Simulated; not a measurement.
The system is RbAu.

```
Au Rb
1.0
     4.09800    0.00000    0.00000
     0.00000    4.09800    0.00000
     0.00000    0.00000    4.09800
Au Rb
1 1
Direct
  0.00000 0.00000 0.00000
  0.50000 0.50000 0.50000
```

Base run:

* Program: an electronic-structure code
* Functional: LDA
* Potentials or basis: all-electron LAPW, scalar-relativistic
* Cutoff: 131 eV (chosen from the basis error)
* Basis error allowed: 0.001 eV/atom
* k mesh: 7 × 7 × 7
* Occupations: fermi-dirac, width 0.05 eV
* Spin: no spin polarisation

Its results: pressure -2.3 GPa.

The run is repeated on the same cell with these changes: functional from LDA to r2SCAN. What comes out?

Pressure 0.0 GPa.

Time and hardware: of two timed runs behind this, the shorter needed 17 s of wall time and the longer 20 s, on one thread of Intel Xeon at 2.7 GHz. Shared hosts; development build.
